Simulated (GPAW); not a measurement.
SnTe: relaxation of cell and atoms with BLYP

Crystal: SnTe.

```
Te Sn
1.0
     0.00000    3.15085    3.15085
     3.15085    0.00000    3.15085
     3.15085    3.15085    0.00000
Te Sn
1 1
Direct
  0.50000 0.50000 0.50000
  0.00000 0.00000 0.00000
```

```
Program             : GPAW 26.7.0
Task                : relaxation of cell and atoms
Functional          : BLYP
Potentials or basis : PAW data sets generated in the run's folder for this functional
Cutoff              : 600 eV
Basis               : pw
k mesh              : 7 × 7 × 7
Occupations         : fermi-dirac, width 0.05 eV
Spin                : no spin polarisation
Target pressure     : 10 GPa
Eigensolver         : davidson
Maxiter             : 150
Optimizer           : BFGS
Fmax                : 0.01 eV/Å
Max steps           : 100
Target pressure     : 10 GPa
Convergence         : density=1e-05 forces=0.0001
```

```yaml
Relaxed_volume: 29.32 Å³/atom
Relaxed_cell: a = 4.361 Å, b = 4.361 Å, c = 4.361 Å, α = 60.00°, β = 60.00°, γ = 60.00°
Space_group_after_relaxing_to_0.05_Å: Fm-3m (No. 225)
Energy_change_on_relaxing_the_enthalpy_is_what_falls: +96.1 meV/atom
Ionic_steps: 4
Pressure_after_relaxing: 10.0 GPa
```

The path:
```tsv
step	energy change (eV)	largest force (eV/Å)	pressure (GPa)	volume (Å³)
1	0.0000	0.0000	5.82	62.56
2	0.0429	0.0000	6.84	61.48
3	0.2027	0.0000	10.20	58.46
4	0.1922	0.0000	9.99	58.63
```

Final structure:
```cif
data_structure
_symmetry_space_group_name_H-M 'P 1'
_symmetry_Int_Tables_number 1
_cell_length_a 4.3606
_cell_length_b 4.3606
_cell_length_c 4.3606
_cell_angle_alpha 60.000
_cell_angle_beta 60.000
_cell_angle_gamma 60.000
_cell_volume 58.63
loop_
_atom_site_label
_atom_site_type_symbol
_atom_site_fract_x
_atom_site_fract_y
_atom_site_fract_z
_atom_site_occupancy
Te1 Te 0.50000 0.50000 0.50000 1
Sn1 Sn 0.00000 0.00000 0.00000 1
```

Levels at points of the mesh, in eV from the Fermi level:
```
           k point  band 6  band 7  band 8  band 9  band 10  band 11  band 12  band 13  band 14  band 15
(0.00, 0.00, 0.00)  -13.41   -4.68   -2.45   -2.45    -2.45     3.32     3.32     3.32     4.82     4.82
```

It took 59 s on 1 thread of Arm Neoverse V1, with other jobs on the host, peak memory 0.23 GiB.

Caveat: this odd mesh misses L, where the gap lies, so gap, dielectric constants and Born charges aren't listed; the real-space grid changes only in steps as the cell moves. Spin-orbit coupling is left out, which matters for the levels of Te.
